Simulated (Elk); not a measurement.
# Sb (Im-3m) in Elk: a series of runs

Runs on Sb. Level: TB-mBJ. Tasks: bands dos, band structure.

Program: Elk 11.2.3 (patched build). These are calculated values, not measurements. Logs are shortened: lines on timing, memory, paths and dates and some standing lists are left out, and cuts for length are marked.

### 1 The structure

Symmetry: Im-3m, No. 229, cubic system. The conventional cell has a = 3.743 Å, b = 3.743 Å, c = 3.743 Å, α = 90.00°, β = 90.00°, γ = 90.00°. Sb (site symmetry m-3m) has 8 Sb at 3.24 Å as nearest neighbours.

This isn't the form of Sb at room conditions, which is rhombohedral.

### 2 Bands dos, TB-mBJ

Input file elk.in:

```
tasks
  0
  21
  10

xctype
  100 208 12

rgkmax
  8.0

gmaxvr
  14.0

lmaxapw
  9

lmaxo
  8

nrmtscf
  1.5

nempty
  8

epsengy
  1e-05

maxscl
  120

stype
  3

swidth
  0.001837466

mixtype
  1

beta0
  0.15

metagga
  .true.

wplot
  200 100 1
  -0.6 0.5

plot1d
  6 80
  0.0 0.0 0.0
  0.5 -0.5 0.5
  0.0 0.0 0.5
  0.0 0.0 0.0
  0.25 0.25 0.25
  0.5 -0.5 0.5

sppath
  './'

avec
  -3.53632176092 3.53632176092 3.53632176092
  3.53632176092 -3.53632176092 3.53632176092
  3.53632176092 3.53632176092 -3.53632176092

atoms
  1
  'Sb.in'
  1
  0.0000000000 0.0000000000 0.0000000000   0.000 0.000 0.000

ngridk
  10 10 10
```

Input file Sb.in:

```
 'Sb'                                       : spsymb
 'antimony'                                 : spname
  -51.0000                                  : spzn
   221954.9021                              : spmass
  0.280056E-06    2.6000    44.3358    600    : rminsp, rmt, rmaxsp, nrmt
  17                                        : nstsp
   1   0   1   2.00000  T                   : nsp, lsp, ksp, occsp, spcore
   2   0   1   2.00000  T
   2   1   1   2.00000  T
   2   1   2   4.00000  T
   3   0   1   2.00000  T
   3   1   1   2.00000  T
   3   1   2   4.00000  T
   3   2   2   4.00000  T
   3   2   3   6.00000  T
   4   0   1   2.00000  T
   4   1   1   2.00000  T
   4   1   2   4.00000  T
   4   2   2   4.00000  F
   4   2   3   6.00000  F
   5   0   1   2.00000  F
   5   1   1   1.00000  F
   5   1   2   2.00000  F
   1                                        : apword
    0.1500   0  F                           : apwe0, apwdm, apwve
   0                                        : nlx
   5                                        : nlorb
   0   2                                    : lorbl, lorbord
    0.1500   0  F                           : lorbe0, lorbdm, lorbve
    0.1500   1  F
   1   2                                    : lorbl, lorbord
    0.1500   0  F                           : lorbe0, lorbdm, lorbve
    0.1500   1  F
   2   2                                    : lorbl, lorbord
    0.1500   0  F                           : lorbe0, lorbdm, lorbve
    0.1500   1  F
   2   2                                    : lorbl, lorbord
    0.1500   0  F                           : lorbe0, lorbdm, lorbve
   -1.2137   0  T
   0   2                                    : lorbl, lorbord
    0.1500   0  F                           : lorbe0, lorbdm, lorbve
   -0.4804   0  T
```

Potentials or basis: APW+lo.

Launch:

```sh
$ OMP_NUM_THREADS=2 elk
```

INFO.OUT:

```text
┌─────────────────────────┐
│ Elk code version 11.2.3 │
└─────────────────────────┘

All units are atomic (Hartree, Bohr, etc.)

┌─────────────────────────────────────────────────┐
│ Ground-state run starting from atomic densities │
└─────────────────────────────────────────────────┘

Lattice vectors :
  -3.536321761       3.536321761       3.536321761
   3.536321761      -3.536321761       3.536321761
   3.536321761       3.536321761      -3.536321761

Reciprocal lattice vectors :
 -0.7082638554E-17  0.8883786222      0.8883786222
  0.8883786222     -0.7082638554E-17  0.8883786222
  0.8883786222      0.8883786222     -0.7082638554E-17

Unit cell volume      :    176.8948999
Brillouin zone volume :    1.402246269

Muffin-tin inner radius fraction :   0.1000000000E-01

Nuclei treated as point charges

Species : 1 (Sb)
 parameters loaded from : Sb.in
 name : antimony
 nuclear charge    :   -51.00000000
 electronic charge :    51.00000000
 atomic mass :    221954.9021
 muffin-tin radius :    2.600000000
 number of radial points in muffin-tin :   1797
 inner part over the whole radius :   0.9972119356E-02
 number on inner part of muffin-tin    :   1187
 approximate nuclear radius :   0.8886795689E-04
 number of mesh points to nuclear radius :    436
 atomic positions (lattice), magnetic fields (Cartesian) :
  1 :   0.00000000  0.00000000  0.00000000    0.00000000  0.00000000  0.00000000

Total number of atoms per unit cell :    1
Total muffin-tin volume :    73.62217664
 ratio of muffin-tin to unit cell volume :   0.4161916295

Spin treatment :
 spin-unpolarised

Number of Bravais lattice symmetries :   48
Number of crystal symmetries         :   48
Crystal has inversion symmetry
Real symmetric eigensolver will be used

k-point grid :     10    10    10
k-point offset :    0.000000000       0.000000000       0.000000000
k-point set is reduced with full crystal symmetry group
Total number of k-points :       47

Muffin-tin radius times maximum |G+k| :    8.000000000
 using average radius
Maximum |G+k| for APW functions       :    3.076923077
Maximum (1/2)|G+k|²                   :    4.733727811
Maximum |G| for potential and density :    16.00000000
Constant for pseudocharge density :   10
 order of it for each species :   17
 order of it for pair densities of each species (exact exchange by exxq0 0: 19) :   13
Radial integration step length :    1

G-vector grid sizes :     32    32    32
Number of G-vectors :    12215

Maximum angular momentum used for
 APW functions            :    9
 outer part of muffin-tin :    8
 inner part of muffin-tin :    2

Total nuclear charge    :   -51.00000000
Total core charge       :    36.00000000
Total valence charge    :    15.00000000
Total excess charge     :    0.000000000
Total electronic charge :    51.00000000

Effective Wigner radius, rₛ :   0.9390430631

Number of empty states         :      8
Total number of valence states :     16
Total number of core states    :     36

Third-order local-orbitals added for an l without core states : T
Total number of local-orbitals :     15

Using Libxc version 7.0.0
Exchange-correlation functional :    100   208    12
 mgga_x_tb09; lda_c_pw
 gradient requirement :    6
 meta-GGA
 potential-only functional

Smearing type :    3
 Fermi-Dirac
Smearing width :   0.1837466000E-02
Effective electronic temperature (K) :    580.2258717

Mixing type :    1
 Adaptive linear mixing

Kohn-Sham potential initialised from atomic data

┌──────────────────────────────┐
│ Self-consistent loop started │
└──────────────────────────────┘

┌─────────────────┐
│ Loop number : 1 │
└─────────────────┘

Energies :
 Fermi                       :    -0.29955325505072
 sum of occupied eigenvalues :     -4110.2302792642
 electron kinetic            :      6944.7708457074
 core electron kinetic       :      6764.3640015906
 Coulomb                     :     -13339.169976490
 Coulomb potential           :     -10606.852499788
 nuclear-nuclear             :     -669.17314388474
 electron-nuclear            :     -14744.302138714
 Madelung                    :     -8035.7437265955
 xc potential                :     -448.14862518324
 exchange                    :      0.0000000000000
 correlation                 :      0.0000000000000
 electron entropic           :    -0.22994363965311E-03
 total energy                :     -6394.3993607259

Density of states at Fermi energy :    20.24368899
 (states/Hartree/unit cell)

Estimated indirect band gap :   0.2577221286E-02
 from k-point 20 to k-point 36
Estimated direct band gap   :   0.3510443150E-01
 at k-point 38

Charges :
 core                        :    36.00000000
 valence                     :    15.00000000
 interstitial                :    1.151470843
 muffin-tins (core leakage)
  species : 1 (Sb)
   atom 1                    :    49.84852916     (  0.2159580714E-03)
 total in muffin-tins        :    49.84852916
 total calculated charge     :    50.99979530
 total charge                :    51.00000000
 error                       :   0.2046960767E-03

Tran-Blaha '09 constant c :    1.272376321

┌─────────────────┐
│ Loop number : 2 │
└─────────────────┘

Energies :
 Fermi                       :    -0.49592736235677E-01
 sum of occupied eigenvalues :     -4020.5369036450
 electron kinetic            :      6876.2197575521
 core electron kinetic       :      6719.2152534901
 Coulomb                     :     -13249.791072256
 Coulomb potential           :     -10584.790069961
 nuclear-nuclear             :     -669.17314388474
 electron-nuclear            :     -14588.381329038
 Madelung                    :     -7957.3960372759
 xc potential                :     -311.96659123643
 exchange                    :      0.0000000000000
 correlation                 :      0.0000000000000
 electron entropic           :    -0.16653658664786E-03
 total energy                :     -6373.5714812407

Density of states at Fermi energy :    12.81116763
 (states/Hartree/unit cell)

Estimated indirect band gap :   0.7235480205E-02
 from k-point 38 to k-point 17
Estimated direct band gap   :   0.4632395938E-01
 at k-point 38

Charges :
 core                        :    36.00000000
 valence                     :    15.00000000
 interstitial                :    1.628999304
 muffin-tins (core leakage)
  species : 1 (Sb)
   atom 1                    :    49.37100070     (  0.4774608861E-03)
 total in muffin-tins        :    49.37100070
 total calculated charge     :    50.99953475
 total charge                :    51.00000000
 error                       :   0.4652462392E-03

Tran-Blaha '09 constant c :    1.185132666

RMS change in Kohn-Sham potential (target) :    524.2539892     (   1000000.000    )
Absolute change in total energy (target)   :    20.82787949     (  0.1000000000E-05)

[... 11 loops left out; their totals and residuals stand in TOTENERGY.OUT and RMSDVS.OUT ...]

┌──────────────────┐
│ Loop number : 14 │
└──────────────────┘

Energies :
 Fermi                       :     0.29031881085384
 sum of occupied eigenvalues :     -3931.6565725158
 electron kinetic            :      6844.4754684780
 core electron kinetic       :      6698.0611277134
 Coulomb                     :     -13157.278300787
 Coulomb potential           :     -10544.641520984
 nuclear-nuclear             :     -669.17314388474
 electron-nuclear            :     -14444.692660412
 Madelung                    :     -7884.9575402951
 xc potential                :     -231.49052000954
 exchange                    :      0.0000000000000
 correlation                 :      0.0000000000000
 electron entropic           :    -0.33066342203335E-03
 total energy                :     -6312.8031629726

Density of states at Fermi energy :    31.74418782
 (states/Hartree/unit cell)

Estimated indirect band gap :   0.1199988446E-02
 from k-point 27 to k-point 17
Estimated direct band gap   :   0.4501131561E-01
 at k-point 43

Charges :
 core                        :    36.00000000
 valence                     :    15.00000000
 interstitial                :    2.094316628
 muffin-tins (core leakage)
  species : 1 (Sb)
   atom 1                    :    48.90568337     (  0.7402695822E-03)
 total in muffin-tins        :    48.90568337
 total calculated charge     :    50.99927895
 total charge                :    51.00000000
 error                       :   0.7210466860E-03

Tran-Blaha '09 constant c :    1.120443554

RMS change in Kohn-Sham potential (target) :   0.1446551996E-01 (   1000000.000    )
Absolute change in total energy (target)   :   0.4062621883E-07 (  0.1000000000E-05)

Convergence targets achieved

┌──────────────────┐
│ Loop number : 15 │
└──────────────────┘

Energies :
 Fermi                       :     0.29031871762152
 sum of occupied eigenvalues :     -3931.6566118019
 electron kinetic            :      6844.4754850831
 core electron kinetic       :      6698.0611414409
 Coulomb                     :     -13157.278354155
 Coulomb potential           :     -10544.641531408
 nuclear-nuclear             :     -669.17314388474
 electron-nuclear            :     -14444.692756590
 Madelung                    :     -7884.9575884511
 xc potential                :     -231.49056547700
 exchange                    :      0.0000000000000
 correlation                 :      0.0000000000000
 electron entropic           :    -0.33066342594287E-03
 total energy                :     -6312.8031997354

Density of states at Fermi energy :    31.74418842
 (states/Hartree/unit cell)

Estimated indirect band gap :   0.1199986439E-02
 from k-point 27 to k-point 17
Estimated direct band gap   :   0.4501129710E-01
 at k-point 43

Charges :
 core                        :    36.00000000
 valence                     :    15.00000000
 interstitial                :    2.094316645
 muffin-tins (core leakage)
  species : 1 (Sb)
   atom 1                    :    48.90568336     (  0.7402693803E-03)
 total in muffin-tins        :    48.90568336
 total calculated charge     :    50.99927895
 total charge                :    51.00000000
 error                       :   0.7210465105E-03

Tran-Blaha '09 constant c :    1.120443505

┌──────────────────────────────┐
│ Self-consistent loop stopped │
└──────────────────────────────┘

Warning : core states of species 1 leak from the muffin-tin :   0.7402693803E-03

Wrote STATE.OUT
```

Wall time 46 s (2 threads of Arm Neoverse V1, shared host); peak memory 0.1 GiB.

Results:

| Property | Result |
| --- | --- |
| Band gap along the path | none (metal or under the smearing width) |
| Density of states at the Fermi level | 1.17 states/eV per cell |

Levels at the corners of the path, in eV from the Fermi level:
| point | band 3 | band 4 | band 5 | band 6 | band 7 | band 8 | band 9 | band 10 | band 11 | band 12 |
| --- | --- | --- | --- | --- | --- | --- | --- | --- | --- | --- |
| Γ | -30.15 | -30.08 | -30.08 | -13.03 | 5.75 | 5.75 | 5.75 | 11.25 | 11.25 | 11.25 |
| H | -30.04 | -30.04 | -30.04 | -5.41 | -2.08 | -2.08 | -2.08 | 3.02 | 3.02 | 19.83 |
| N | -30.08 | -30.08 | -30.03 | -8.82 | -5.72 | 1.74 | 3.93 | 6.69 | 7.08 | 14.58 |
| Γ | -30.15 | -30.08 | -30.08 | -13.03 | 5.75 | 5.75 | 5.75 | 11.25 | 11.25 | 11.25 |
| P | -30.11 | -30.08 | -30.08 | -7.78 | -2.83 | -2.83 | -2.83 | 16.35 | 16.35 | 16.35 |
| H | -30.04 | -30.04 | -30.04 | -5.41 | -2.08 | -2.08 | -2.08 | 3.02 | 3.02 | 19.83 |

States per cell in windows of 0.5 eV (zero at the Fermi level; states under -8 eV left out):
```tsv
from (eV)	total	Sb1_p	Sb1_s	Sb1_d	Sb1_f
-8.0	0.12	0.00	0.08	0.00	0.00
-7.5	0.07	0.00	0.05	0.00	0.00
-7.0	0.03	0.00	0.02	0.00	0.00
-6.5	0.02	0.00	0.01	0.00	0.00
-6.0	0.01	0.00	0.00	0.00	0.00
-5.5	0.07	0.03	0.00	0.00	0.00
-5.0	0.25	0.11	0.01	0.00	0.00
-4.5	0.34	0.14	0.02	0.01	0.00
-4.0	0.28	0.12	0.02	0.00	0.00
-3.5	0.29	0.12	0.03	0.00	0.00
-3.0	0.23	0.10	0.02	0.00	0.00
-2.5	0.24	0.10	0.02	0.01	0.00
-2.0	0.38	0.17	0.02	0.01	0.00
-1.5	0.29	0.13	0.01	0.01	0.00
-1.0	0.27	0.13	0.01	0.01	0.00
-0.5	0.37	0.18	0.02	0.01	0.00
0.0	0.28	0.14	0.01	0.01	0.00
0.5	0.29	0.14	0.01	0.01	0.00
1.0	0.40	0.21	0.01	0.02	0.00
1.5	0.28	0.14	0.01	0.01	0.00
2.0	0.28	0.15	0.01	0.01	0.00
2.5	0.50	0.28	0.01	0.02	0.01
3.0	0.45	0.25	0.01	0.01	0.01
3.5	0.26	0.14	0.00	0.01	0.00
4.0	0.22	0.11	0.00	0.02	0.00
4.5	0.12	0.05	0.00	0.01	0.00
5.0	0.09	0.03	0.00	0.01	0.00
5.5	0.11	0.01	0.00	0.02	0.00
6.0	0.10	0.01	0.00	0.02	0.00
6.5	0.12	0.01	0.00	0.02	0.00
7.0	0.33	0.03	0.01	0.07	0.01
7.5	0.42	0.04	0.02	0.09	0.01
```

Caveat: this is a model potential without an energy functional, so only levels have meaning; spin-orbit coupling is left out, which moves the levels of the heavy elements; some core charge leaks from the spheres.

### 3 Band structure, TB-mBJ, spin-orbit coupling, no magnetisation

elk.in, as its differences from that of step 2:

```diff
@@ -3,3 +3,2 @@
   21
-  10
 
@@ -24,3 +23,3 @@
 nempty
-  8
+  12
 
@@ -38,2 +37,8 @@
 
+spinorb
+  .true.
+
+cmagz
+  .true.
+
 mixtype
@@ -46,6 +51,2 @@
   .true.
-
-wplot
-  200 100 1
-  -0.6 0.5
 
@@ -75,2 +76,2 @@
 ngridk
-  10 10 10
+  7 7 7
```

Sb.in is that of step 2.

Potentials or basis: APW+lo.

Launch:

```sh
$ OMP_NUM_THREADS=2 elk
```

Wall time 1.8 min (2 threads of Arm Neoverse V1, shared host); peak memory 0.28 GiB.

It converged, with:

```
Band gap along the path              : none (metal or under the smearing width)
Density of states at the Fermi level : 1.65 states/eV per cell
```

Levels at the corners of the path, in eV from the Fermi level:
| point | band 14 | band 15 | band 16 | band 17 | band 18 | band 19 |
| --- | --- | --- | --- | --- | --- | --- |
| Γ | 4.76 | 5.96 | 5.96 | 5.96 | 5.96 | 11.04 |
| H | -2.69 | -2.04 | -2.04 | -2.04 | -2.04 | 2.83 |
| N | -5.92 | 1.52 | 1.52 | 3.78 | 3.78 | 6.50 |
| Γ | 4.76 | 5.96 | 5.96 | 5.96 | 5.96 | 11.04 |
| P | -3.34 | -2.87 | -2.87 | -2.87 | -2.87 | 15.66 |
| H | -2.69 | -2.04 | -2.04 | -2.04 | -2.04 | 2.83 |

Caveat: this is a model potential without an energy functional, so only levels have meaning; spin-orbit coupling enters by a second variation, which tends to give splittings of heavy p shells too low and no reliable volumes; some core charge leaks from the spheres.
